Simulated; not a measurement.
# Cs2ZrF6 (database structure): how the settings move a single-point run

Aim: see which settings change the result for Cs2ZrF6 (database structure), by how much, and at what cost.

Method: reference: DFT PBE, plane waves, PAW, scalar-relativistic, no spin polarisation.

## Step 1: The structure to begin with

Symmetry: P-3m1, No. 164, trigonal system. Conventional cell: a = 6.462 Å, b = 6.462 Å, c = 5.050 Å, α = 90.00°, β = 90.00°, γ = 120.00°. Zr (site symmetry -3m) has 6 F at 2.05 Å as nearest neighbours. F (site symmetry m) has 1 Zr at 2.05 Å as nearest neighbours. Around Cs (site symmetry 3m) lie 12 F at 3.16 to 3.28 Å.

Structure file:

```
CELL_PARAMETERS angstrom
3.23083 5.59596 0.00000
-3.23083 5.59597 0.00000
0.00000 0.00000 5.05038
ATOMIC_POSITIONS crystal
Zr 0.00000 0.00000 0.00000
F 0.16000 0.68000 0.19800
F 0.16000 0.16000 0.19800
F 0.68000 0.16000 0.19800
F 0.84000 0.32000 0.80200
F 0.32000 0.84000 0.80200
F 0.84000 0.84000 0.80200
Cs 0.33330 0.33340 0.69200
Cs 0.66670 0.66660 0.30800
```

## Step 2: Reference

Input file input.yaml:

```yaml
crystal:
  lattice:
    - [3.230833, 5.595964, 0.0]
    - [-3.230833, 5.595964, 0.0]
    - [0.0, 0.0, 5.050382]
  atoms:
    - { symbol: Zr, position: [0.0, 0.0, 0.0] }
    - { symbol: F, position: [0.16, 0.68, 0.198] }
    - { symbol: F, position: [0.16, 0.16, 0.198] }
    - { symbol: F, position: [0.68, 0.16, 0.198] }
    - { symbol: F, position: [0.84, 0.32, 0.802] }
    - { symbol: F, position: [0.32, 0.84, 0.802] }
    - { symbol: F, position: [0.84, 0.84, 0.802] }
    - { symbol: Cs, position: [0.3333, 0.3334, 0.692] }
    - { symbol: Cs, position: [0.6667, 0.6666, 0.308] }
  symmetry: { tolerance: 0.0003 }
kpoints:
  mp_grid: { grid: [3, 3, 4], shift: [0, 0, 0] }
magnetization:
  spin_polarized: false
scf:
  occupations: { method: fermi_dirac }
hamiltonian:
  pseudopotentials: { kind: paw }
  xc: pbe
basis:
  ecutwfc: 420
output:
  forces: true
  stress: true
  eigenvalues: true
  write_density: true
  write_potential: true
  elf: true
  volumetric_format: npy
```

Command:

```
dft run input.yaml --threads 1 --pin off --max-ram 2560MiB --backend cpu --events-out ev --progress --plain --runs-dir out
```

The program printed, shortened:

```text
Warning: the atoms were moved onto the symmetric positions of the space group found under crystal.symmetry.tolerance 3.0e-4 (fractional; no operation is sought that the atoms, as they stand in a round, miss by more than twice it, and no atom is moved by as much as it), and the run uses [...]
Warning: RAYON_NUM_THREADS=1 ignored (pool sized by the plan → 1); use --threads N
[...]
Pseudopotentials: kind: paw
Pseudopotential: Zr, paw, valence charge 12, recommended cutoff 420 eV (normal), Zr.paw
Pseudopotential: F, paw, valence charge 7, recommended cutoff 420 eV (normal), F.paw
Pseudopotential: Cs, paw, valence charge 9, recommended cutoff 420 eV (normal), Cs.paw
Functional definition: PBE
[...]
Crystal: 9 atoms, lattice volume = 182.618 Å³
Basis set: ecut = 420 eV, 3593 PW (Γ), exchange–correlation on 90×90×72 points (8 copies of the dense FFT grid, shifted against one another)
Bands: 45, of which v1, the nominal top of the filled ones, is band 36 counted from 1 (35 counted from 0)
Symmetry: 12 space group operations
Space group: P-3m1 (ITA 164), of the structure as read, at distance tolerance 1.7e-3 Å
k-points: 10 of 36
[...]
SCF iter   1: F=—  HF=-20389.475239 eV  |F-HF|=—  |Δ(HF+E_count)|=         —  Δρ=6.38e-4  dr2=2.77e-4  ethr=1.77e-3  ⟨swp⟩=6.8  Hψ=2059  notcnv=0  defer=1
[...]
SCF iter   6: F=-20389.475556 eV  HF=-20389.475556 eV  |F-HF|=1.12e-8  |Δ(HF+E_count)|=   2.69e-7  Δρ=2.54e-6  dr2=9.23e-9  ethr=1.39e-10  ⟨swp⟩=13.1  Hψ=3157  notcnv=0
[...]
SCF converged after 6 iterations
Free energy (F): -20389.475556 eV
[...]
E sigma→0 (E₀):  -20389.475556 eV
Fermi energy:    4.742211 eV
[...]
--- Forces (eV/Å), atoms counted from 1 ---
  atom   1  Zr     0.00000000    -0.00000000     0.00000000
  atom   2  F     -0.49348372     0.28491296     0.29520780
  atom   3  F      0.00000000    -0.56982592     0.29520780
  atom   4  F      0.49348372     0.28491296     0.29520780
  atom   5  F      0.49348372    -0.28491296    -0.29520780
  atom   6  F     -0.49348372    -0.28491296    -0.29520780
  atom   7  F      0.00000000     0.56982592    -0.29520780
  atom   8  Cs     0.00000000     0.00000000     0.03007784
[...]
--- Stress (GPa, compression-positive) ---
       -1.176325       0.000000       0.000000
        0.000000      -1.176325      -0.000000
        0.000000      -0.000000       1.626092
  P = ⅓ Tr σ = -0.2422 GPa (-2.422 kbar)
--- Band table (eV; the first three rows and the last of 10) ---
[...]
```

It took 7 s on 1 thread of Arm Neoverse V1, shared host; peak memory 0.43 GiB.

## Step 3: Changed: occupations.method tetrahedron, mixing.algorithm msr1, mixing.beta 0.3, accuracy low

Edit input.yaml of step 2 so:

```diff
@@ -21,3 +21,4 @@
 scf:
-  occupations: { method: fermi_dirac }
+  occupations: { method: tetrahedron }
+  mixing: { algorithm: msr1, beta: 0.3 }
 hamiltonian:
@@ -35 +36,2 @@
   volumetric_format: npy
+accuracy: low
```

Command:

```
dft run input.yaml --threads 1 --pin off --max-ram 2560MiB --backend cpu --events-out ev --progress --plain --runs-dir out
```

The program printed, shortened:

```text
Warning: output.forces, output.stress, relax.cell or npt_langevin: where a Kohn–Sham band that disperses or a degenerate level is filled in part under the method tetrahedron, the forces or the stress that this run publishes need not agree with its energy (scf.occupations.method in the [...]
Warning: the atoms were moved onto the symmetric positions of the space group found under crystal.symmetry.tolerance 3.0e-4 (fractional; no operation is sought that the atoms, as they stand in a round, miss by more than twice it, and no atom is moved by as much as it), and the run uses [...]
Warning: RAYON_NUM_THREADS=1 ignored (pool sized by the plan → 1); use --threads N
band count auto-derived: 46 (N_el = 72.0; filled up to band 36; 45 by the electrons, moments and atoms)
[...]
Pseudopotentials: kind: paw
Pseudopotential: Zr, paw, valence charge 12, recommended cutoff 420 eV (normal), Zr.paw
Pseudopotential: F, paw, valence charge 7, recommended cutoff 420 eV (normal), F.paw
Pseudopotential: Cs, paw, valence charge 9, recommended cutoff 420 eV (normal), Cs.paw
Functional definition: PBE
[...]
Crystal: 9 atoms, lattice volume = 182.618 Å³
[...]
SCF iter   6: F=-20389.475556 eV  HF=-20389.475556 eV  |F-HF|=8.69e-9  |Δ(HF+E_count)|=   1.70e-7  Δρ=3.33e-6  dr2=1.18e-8  ethr=1.39e-10  ⟨swp⟩=10.9  Hψ=2890  notcnv=0
[...]
SCF converged after 6 iterations
Stability not checked: this state was not tested for a lower state beside it, because cold or Methfessel-Paxton smearing, or corrected tetrahedra, fill the levels in a way that the test cannot read (fill_not_monotonic; see scf.lower_state_search)
Free energy (F): -20389.475556 eV
[...]
E sigma→0 (E₀):  -20389.475556 eV
Fermi energy:    1.540866 eV
[...]
--- Forces (eV/Å), atoms counted from 1 ---
  atom   1  Zr    -0.00000000     0.00000000     0.00000000
  atom   2  F     -0.49348130     0.28491156     0.29521007
  atom   3  F     -0.00000000    -0.56982312     0.29521007
  atom   4  F      0.49348130     0.28491156     0.29521007
  atom   5  F      0.49348130    -0.28491156    -0.29521007
  atom   6  F     -0.49348130    -0.28491156    -0.29521007
  atom   7  F      0.00000000     0.56982312    -0.29521007
  atom   8  Cs     0.00000000     0.00000000     0.03007532
[...]
--- Stress (GPa, compression-positive) ---
       -1.176295      -0.000000       0.000000
       -0.000000      -1.176295      -0.000000
        0.000000      -0.000000       1.626110
  P = ⅓ Tr σ = -0.2422 GPa (-2.422 kbar)
--- Band table (eV; the first three rows and the last of 10) ---
[...]
```

It took 6.5 s on 1 thread of Arm Neoverse V1, shared host; peak memory 0.43 GiB.

The changed input (smearing, mixing and accuracy level) leaves the energy the same to the digits printed.

## Step 4: Changed: occupations.method cold, occupations.width 0.1, preconditioner kerker

Edit input.yaml of step 2 so:

```diff
@@ -21,3 +21,4 @@
 scf:
-  occupations: { method: fermi_dirac }
+  occupations: { method: cold, width: 0.1 }
+  mixing: { preconditioner: kerker }
 hamiltonian:
@@ -31,5 +32 @@
   eigenvalues: true
-  write_density: true
-  write_potential: true
-  elf: true
-  volumetric_format: npy
```

Command:

```
dft run input.yaml --threads 1 --pin off --max-ram 2560MiB --backend cpu --events-out ev --progress --plain --runs-dir out
```

The program printed, shortened:

```text
Warning: the atoms were moved onto the symmetric positions of the space group found under crystal.symmetry.tolerance 3.0e-4 (fractional; no operation is sought that the atoms, as they stand in a round, miss by more than twice it, and no atom is moved by as much as it), and the run uses [...]
Warning: RAYON_NUM_THREADS=1 ignored (pool sized by the plan → 1); use --threads N
[...]
Pseudopotentials: kind: paw
Pseudopotential: Zr, paw, valence charge 12, recommended cutoff 420 eV (normal), Zr.paw
Pseudopotential: F, paw, valence charge 7, recommended cutoff 420 eV (normal), F.paw
Pseudopotential: Cs, paw, valence charge 9, recommended cutoff 420 eV (normal), Cs.paw
Functional definition: PBE
[...]
Crystal: 9 atoms, lattice volume = 182.618 Å³
Basis set: ecut = 420 eV, 3593 PW (Γ), exchange–correlation on 90×90×72 points (8 copies of the dense FFT grid, shifted against one another)
Bands: 45, of which v1, the nominal top of the filled ones, is band 36 counted from 1 (35 counted from 0)
Symmetry: 12 space group operations
[...]
Free energy (F): -20389.475556 eV
[...]
E sigma→0 (E₀):  -20389.475556 eV
Fermi energy:    4.709936 eV
Step filling:    the computed levels leave a gap of 6.1968 eV = 62.0 smearing widths at the electron count; against every level under it full and every level over it empty, smearing changes F+E_penalty+E_count by +0.00e0 meV and its σ→0 estimate by +0.00e0 meV
[...]
--- Forces (eV/Å), atoms counted from 1 ---
  atom   1  Zr     0.00000000     0.00000000     0.00000000
  atom   2  F     -0.49348468     0.28491351     0.29521830
  atom   3  F     -0.00000000    -0.56982703     0.29521830
  atom   4  F      0.49348468     0.28491351     0.29521830
  atom   5  F      0.49348468    -0.28491351    -0.29521830
  atom   6  F     -0.49348468    -0.28491351    -0.29521830
  atom   7  F      0.00000000     0.56982703    -0.29521830
  atom   8  Cs    -0.00000000     0.00000000     0.03010608
[...]
--- Stress (GPa, compression-positive) ---
       -1.176329      -0.000000       0.000000
        0.000000      -1.176329      -0.000000
        0.000000      -0.000000       1.625996
  P = ⅓ Tr σ = -0.2422 GPa (-2.422 kbar)
--- Band table (eV; the first three rows and the last of 10) ---
[...]
```

Wall time 5.4 s (1 thread of Arm Neoverse V1, shared host); peak memory 0.44 GiB.

The changed input (smearing and mixing) leaves the energy the same to the digits printed.

## Step 5: Variant: mp_grid.shift [0.5, 0.5, 0.5], hubbard.sites [{species: Zr, l: d, u_eff: 6.0}], hubbard.double_counting fll

Edit input.yaml of step 2 so:

```diff
@@ -17,3 +17,3 @@
 kpoints:
-  mp_grid: { grid: [3, 3, 4], shift: [0, 0, 0] }
+  mp_grid: { grid: [3, 3, 4], shift: [0.5, 0.5, 0.5] }
 magnetization:
@@ -25,2 +25,3 @@
   xc: pbe
+  hubbard: { sites: [{ species: Zr, l: d, u_eff: 6.0 }], double_counting: fll }
 basis:
@@ -31,5 +32 @@
   eigenvalues: true
-  write_density: true
-  write_potential: true
-  elf: true
-  volumetric_format: npy
```

Command:

```
dft run input.yaml --threads 1 --pin off --max-ram 2560MiB --backend cpu --events-out ev --progress --plain --runs-dir out
```

The program printed, shortened:

```text
Warning: the atoms were moved onto the symmetric positions of the space group found under crystal.symmetry.tolerance 3.0e-4 (fractional; no operation is sought that the atoms, as they stand in a round, miss by more than twice it, and no atom is moved by as much as it), and the run uses [...]
Warning: crystal.symmetry: narrowed to the stabiliser of the k-point mesh — unitary ops 12 → 4; excluded 8 operations that carry a point of the 3×3×4 mesh (shift [0.5, 0.5, 0.5]) off the mesh (the run samples exactly the mesh kpoints.mp_grid names, as under crystal.symmetry.detect: false, [...]
Warning: RAYON_NUM_THREADS=1 ignored (pool sized by the plan → 1); use --threads N
Zr: projections on atomic orbitals take those of the free atom [Ar 3d10] 4s2 4p6 4d2 5s2, of charge +0.00 (hamiltonian.pseudopotentials.projection_atoms); the dataset's partial waves leave at most 4.4e-6 of an orbital's norm unspanned inside its sphere
F: projections on atomic orbitals take those of the free atom [He] 2s2 2p5, of charge +0.00 (hamiltonian.pseudopotentials.projection_atoms); the dataset's partial waves leave at most 1.6e-8 of an orbital's norm unspanned inside its sphere
[...]
Symmetry: 4 space group operations
k-points: 12 of 36
[...]
SCF iter   1: F=—  HF=-20389.746595 eV  |F-HF|=—  |Δ(HF+E_count)|=         —  Δρ=9.86e-2  dr2=1.56e1  ethr=3.10e-3  ⟨swp⟩=7.9  Hψ=2389  notcnv=0
[...]
SCF iter  10: F=-20385.070632 eV  HF=-20385.070632 eV  |F-HF|=8.52e-9  |Δ(HF+E_count)|=   3.49e-7  Δρ=1.88e-6  dr2=7.57e-9  ethr=1.39e-10  ⟨swp⟩=15.2  Hψ=2998  notcnv=0
[...]
SCF converged after 10 iterations
Free energy (F): -20385.070632 eV
[...]
E sigma→0 (E₀):  -20385.070632 eV
Fermi energy:    5.342725 eV
[...]
--- Forces (eV/Å), atoms counted from 1 ---
  atom   1  Zr     0.00000000     0.00000000     0.00000000
  atom   2  F     -0.22195034     0.12808172     0.45053751
  atom   3  F      0.00000000    -0.25625037     0.45051196
  atom   4  F      0.22195034     0.12808172     0.45053751
  atom   5  F      0.22195034    -0.12808172    -0.45053751
  atom   6  F     -0.22195034    -0.12808172    -0.45053751
  atom   7  F      0.00000000     0.25625037    -0.45051196
  atom   8  Cs     0.00000000    -0.00000223     0.01695244
[...]
--- Stress (GPa, compression-positive) ---
        0.563503       0.000000       0.000000
        0.000000       0.562542       0.000105
        0.000000       0.000105       2.403660
  P = ⅓ Tr σ = 1.1766 GPa (11.766 kbar)
--- Band table (eV; the first three rows and the last of 12) ---
[...]
Occupation matrices written to <dir>
```

Run time: 11 s. Hardware: 1 thread of Arm Neoverse V1, shared host; peak memory 0.51 GiB.

Changing the k-point mesh and Hubbard U moves the energy by +489.4 meV/atom, and the pressure goes from -0.2 to 1.2 GPa, the gap on the mesh goes from 6.20 to 7.08 eV and the largest force goes from 0.64 to 0.52 eV/Å. The U term adds an energy of its own, so the shift says nothing about which run is better. A gap read on a mesh depends on which points the mesh holds, and a coarse mesh shifts the density too.

## Step 6: Changing settings: lower_state_search standard

Edit input.yaml of step 2 so:

```diff
@@ -22,2 +22,3 @@
   occupations: { method: fermi_dirac }
+  lower_state_search: standard
 hamiltonian:
@@ -31,5 +32 @@
   eigenvalues: true
-  write_density: true
-  write_potential: true
-  elf: true
-  volumetric_format: npy
```

Command:

```
dft run input.yaml --threads 1 --pin off --max-ram 2560MiB --backend cpu --events-out ev --progress --plain --runs-dir out
```

The program printed, shortened:

```text
Warning: the atoms were moved onto the symmetric positions of the space group found under crystal.symmetry.tolerance 3.0e-4 (fractional; no operation is sought that the atoms, as they stand in a round, miss by more than twice it, and no atom is moved by as much as it), and the run uses [...]
Warning: RAYON_NUM_THREADS=1 ignored (pool sized by the plan → 1); use --threads N
[...]
Pseudopotentials: kind: paw
Pseudopotential: Zr, paw, valence charge 12, recommended cutoff 420 eV (normal), Zr.paw
Pseudopotential: F, paw, valence charge 7, recommended cutoff 420 eV (normal), F.paw
Pseudopotential: Cs, paw, valence charge 9, recommended cutoff 420 eV (normal), Cs.paw
Functional definition: PBE
[...]
Crystal: 9 atoms, lattice volume = 182.618 Å³
Basis set: ecut = 420 eV, 3593 PW (Γ), exchange–correlation on 90×90×72 points (8 copies of the dense FFT grid, shifted against one another)
Bands: 45, of which v1, the nominal top of the filled ones, is band 36 counted from 1 (35 counted from 0)
Symmetry: 12 space group operations
[...]
SCF iter   1: F=—  HF=-20389.475239 eV  |F-HF|=—  |Δ(HF+E_count)|=         —  Δρ=6.38e-4  dr2=2.77e-4  ethr=1.77e-3  ⟨swp⟩=6.8  Hψ=2059  notcnv=0  defer=1
[...]
SCF iter   6: F=-20389.475556 eV  HF=-20389.475556 eV  |F-HF|=1.12e-8  |Δ(HF+E_count)|=   2.69e-7  Δρ=2.54e-6  dr2=9.23e-9  ethr=1.39e-10  ⟨swp⟩=8.5  Hψ=1884  notcnv=0
[...]
SCF converged after 6 iterations
Free energy (F): -20389.475556 eV
[...]
E sigma→0 (E₀):  -20389.475556 eV
Fermi energy:    4.742211 eV
[...]
--- Forces (eV/Å), atoms counted from 1 ---
  atom   1  Zr    -0.00000000    -0.00000000     0.00000000
  atom   2  F     -0.49348417     0.28491322     0.29520828
  atom   3  F      0.00000000    -0.56982643     0.29520828
  atom   4  F      0.49348417     0.28491322     0.29520828
  atom   5  F      0.49348417    -0.28491322    -0.29520828
  atom   6  F     -0.49348417    -0.28491322    -0.29520828
  atom   7  F      0.00000000     0.56982643    -0.29520828
  atom   8  Cs    -0.00000000     0.00000000     0.03007748
[...]
--- Stress (GPa, compression-positive) ---
       -1.176324      -0.000000       0.000000
        0.000000      -1.176324      -0.000000
        0.000000      -0.000000       1.626092
  P = ⅓ Tr σ = -0.2422 GPa (-2.422 kbar)
--- Band table (eV; the first three rows and the last of 10) ---
[...]
```

It took 5.2 s on 1 thread of Arm Neoverse V1, shared host; peak memory 0.44 GiB.

The changed input (search for lower states) leaves the energy the same to the digits printed.

## Step 7: All runs together

```
                                                                                                           run     ending                                          energy change  pressure (GPa)  gap (eV)  force (eV/Å)  cycles   time
                                                                                                     reference  converged                                                      0            -0.2      6.20          0.64       6    7 s
                       1: occupations.method tetrahedron, mixing.algorithm msr1, mixing.beta 0.3, accuracy low  converged                                     0.0 meV/atom (σ→0)            -0.2      6.20          0.64       6  6.5 s
                                      2: occupations.method cold, occupations.width 0.1, preconditioner kerker  converged                                     0.0 meV/atom (σ→0)            -0.2      6.20          0.64       7  5.4 s
3: mp_grid.shift [0.5, 0.5, 0.5], hubbard.sites [{species: Zr, l: d, u_eff: 6.0}], hubbard.double_counting fll  converged  +489.4 meV/atom (U changed: no physical gain or loss)             1.2      7.08          0.52      10   11 s
                                                                                4: lower_state_search standard  converged                                           0.0 meV/atom            -0.2      6.20          0.64       6  5.2 s
```

Times don't compare one to one where runs were asked for different outputs or read a saved state (see the inputs); cycles may leave out searches for a lower state.

Residual by cycle in the longest SCF loop of each run; runs are numbered as in the table. The quantity is the density residual dr2, in eV.

```
cycle  reference   run 1   run 2    run 3   run 4
    1     2.8e-4  2.7e-4  2.8e-4     15.6  2.8e-4
    2     8.4e-5  8.5e-5  8.0e-5     2.68  8.4e-5
    3     2.4e-5  3.1e-5  3.6e-5    0.947  2.4e-5
    4     2.3e-6  1.9e-6  9.0e-6   0.0555  2.3e-6
    5     2.2e-7  1.3e-7  2.0e-6  0.00257  2.2e-7
    6     9.2e-9  1.2e-8  2.1e-7   2.5e-4  9.2e-9
    7          -       -  9.2e-9   8.0e-5       -
    8          -       -       -   7.5e-6       -
    9          -       -       -   4.4e-7       -
   10          -       -       -   7.6e-9       -
```

**Reading.** Of the converged runs whose energies compare with the reference's, none moves it noticeably. A changed U is a change of model: its shifts are not errors of convergence. The gap of the reference lacks spin-orbit coupling, though the cell holds Cs.
